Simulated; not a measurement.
# KSnSb from LDA upwards

The starting cell is an entry of the Crystallography Open Database (1991):

```
K Sn Sb
1.0
     4.35000    0.00000    0.00000
    -2.17500    3.76721    0.00000
     0.00000    0.00000   13.14100
K Sn Sb
2 2 2
Direct
  0.33333 0.66667 0.70180
  0.66667 0.33333 0.20180
  0.00000 0.00000 0.00000
  0.00000 0.00000 0.50000
  0.33333 0.66667 0.39230
  0.66667 0.33333 0.89230
```

Atoms and cell were relaxed at zero pressure with plane-wave PAW DFT (one set of PAW datasets, made under PBE, for all functionals; 420 eV; 6×6×2 Γ-centred mesh, fermi-dirac occupations of width 0.020 eV; no spin polarisation, no spin-orbit coupling, no dispersion correction), keeping the symmetry (P6_3mc, No. 186).

Task: What cells and energies do LDA, PBEsol, PBE give?

Result: The relaxed conventional cells:

```
functional  a (Å)   c (Å)  volume (Å³/atom)  formation energy (eV/atom)
       LDA  4.334  12.576             34.09                      -0.353
    PBEsol  4.378  12.947             35.83                      -0.323
       PBE  4.469  13.163             37.95                      -0.346
 the entry  4.350  13.141             35.89                           –
```

LDA gives the smallest volume and PBE the largest, 11.3 % more, the usual order, since LDA overbinds and PBE's gradient terms loosen the lattice. Against the entry's volume: LDA -5.0 %, PBEsol -0.2 %, PBE +5.7 %; PBEsol comes nearest. The formation energies span 0.03 eV an atom, lowest under LDA.

Caveats: each relaxation keeps the start's symmetry, so a distorted cell may lie lower; computed cells are at 0 K with fixed nuclei, while the entry holds thermal expansion, often some tenths of a per cent in volume and more in soft crystals; formation energies are at zero smearing against the elements' usual phases under the same functional, gases as free molecules, uncorrected.

Timing: 4 timed runs behind this (inputs of 6 atoms) took 10 to 21 s of wall time each, on 2 threads of AMD EPYC 9R45 (Zen 5). Launch command: `dft run input.yaml --threads 2 --pin off --max-ram 5632MiB --backend cpu --events-out ev --progress --plain --runs-dir out`. The hosts were shared, so the times are rough. The program was a development build.
